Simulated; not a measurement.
## One structure, 3 elements: Al2ZnTe4, ZnGa2Te4, ZnIn2Te4

Plane-wave DFT with scalar-relativistic PAW potentials, cutoff 420 eV, Γ-centred meshes chosen by cell and gap, Gaussian smearing with energies taken to zero width. Every cell was relaxed (cell and atoms) in a run of its own, within the symmetry of its start. Functional: PBE.

All members share space group I-4 and the same sites; only the element on one set of sites changes (Al, Ga, In). Members needn't be the stable form of their composition. Energies over the elements, where given, are against the elements' standard states in the same functional (H₂, N₂, O₂ and halogens uncorrected, Hg as a solid). The first member:

Space group I-4 (No. 82). a = 6.082 Å, b = 6.082 Å, c = 11.983 Å, α = 90.00°, β = 90.00°, γ = 90.00°
| atom | site | symmetry | x | y | z |
| --- | --- | --- | --- | --- | --- |
| Al | 2b | -4.. | 0.5000 | 0.5000 | 0.0000 |
| Al | 2c | -4.. | 0.0000 | 0.5000 | 0.2500 |
| Zn | 2a | -4.. | 0.0000 | 0.0000 | 0.0000 |
| Te | 8g | 1 | 0.2649 | 0.2402 | 0.1327 |

Problem. How do size, gap and binding change down the group?

Solution.
```csv
compound,V (Å³/atom),a (Å),c (Å),gap on mesh (eV),energy over elements (eV/atom)
Al2ZnTe4,31.66,6.082,11.983,1.65,-0.465
ZnGa2Te4,31.59,6.065,12.021,1.04,-0.383
ZnIn2Te4,35.18,6.251,12.605,0.85,-0.381
```

Over the series the volume has no steady trend down the group (least for Ga); the gap narrows; binding against the elements weakens. Ga is no larger than Al here (31.59 against 31.66 Å³/atom), as one expects from the filled 3d shell's poor screening.

Spin-orbit coupling is left out, which matters for the bands of heavy elements.

Time and hardware: 8 timed runs behind this took 1.9 s to 4.2 min of wall time each (median 29 s), on 1 to 4 threads of Arm Neoverse V1 or Arm Neoverse V2 (where recorded). Launch command of the longest: `dft run input.yaml --threads 1 --pin off --max-ram 2560MiB --backend cpu --events-out ev --progress --plain --runs-dir out`. Some hosts were shared, and the program was a development build.
